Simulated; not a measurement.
# Si on a Ga site in GaAs, calculated

Level of theory: PBE, no spin polarisation, scalar-relativistic; plane waves to 420 eV (PAW set soft_2), k-mesh 3×3×3.

The relaxed host crystal (Kohn–Sham gap 0.16 eV on this mesh):

```
Ga As
1.0
     0.00000    2.87299    2.87299
     2.87299    0.00000    2.87299
     2.87299    2.87299    0.00000
Ga As
1 1
Direct
  0.00000 0.00000 0.00000
  0.25000 0.25000 0.25000
```

Supercell of 32 atoms, rows of the matrix [[1,1,-3],[1,1,1],[1,-3,1]] times the cell vectors; Si on a Ga site at (0.000, 0.000, 0.000) in fractions of the cell above. Atoms are relaxed at the host's cell.

Distances from the Si atom (Å), by shell of the perfect crystal:

```
shell  perfect crystal  relaxed, charge 0
 4 As             2.49               2.43
```

```tsv
charge	gap of the cell on the mesh (eV)
0	0.00
```

The host's gap is narrow at this level, and the cell is left with a partly filled band, so the electrons or holes that the defect brings lie in a band of the host and aren't shown to be bound to it.

No formation energy is given, since the neutral cell holds a carrier in a band.

Relaxed cell at charge 0:

```
GaAs Si_Ga charge 0
1.0
    -5.7460   -5.7460    5.7460
     5.7460    5.7460    5.7460
    -5.7460    5.7460   -5.7460
Si Ga As
1 15 16
Direct
  0.2500 0.5000 0.2500
  0.4969 0.5000 0.9978
  0.2500 0.7469 0.9978
  0.7500 0.5000 0.7500
  0.5022 0.7522 0.7491
  0.2500 0.0000 0.7500
  0.9978 0.5000 0.4969
  0.7491 0.7522 0.5022
  0.5022 0.9991 0.5022
  0.2500 0.2478 0.4969
  0.9978 0.7469 0.2500
  0.7500 0.0000 0.2500
  0.4969 0.2478 0.2500
  0.0031 0.0009 0.0031
  0.7509 0.2531 0.0031
  0.0031 0.2531 0.7509
  0.0056 0.2556 0.0056
  0.2500 0.2503 0.7483
  0.0003 0.5000 0.7483
  0.4997 0.2480 0.4997
  0.2500 0.5000 0.4944
  0.9980 0.7497 0.4997
  0.7483 0.2503 0.2500
  0.4944 0.5000 0.2500
  0.2500 0.7444 0.2500
  0.0003 0.9983 0.2500
  0.7483 0.5000 0.0003
  0.4997 0.7497 0.9980
  0.2500 0.9983 0.0003
  0.7517 0.7520 0.7517
  0.5020 0.0017 0.7517
  0.7517 0.0017 0.5020
```

Caveats: the run had no spin, so the odd electron couldn't take a moment, and a state with one unpaired electron may lie lower; small supercell, so energies and levels can be off by tenths of an eV; the atoms kept the symmetry of the start, so a distorted state could lie lower.

Wall time of the runs, where recorded: PBE cell relaxation (2 atoms), 2 s; PBE single point (32 atoms), 15 s; PBE relaxation (32 atoms), 60 s. They ran on 8 threads of Arm Neoverse V1. Launch command: `dft run input.yaml --threads 8 --pin off --max-ram 16384MiB --backend cpu --events-out ev --progress --plain --runs-dir out`. This isn't a like-for-like benchmark. The machines were shared with other jobs. The program was a development build.
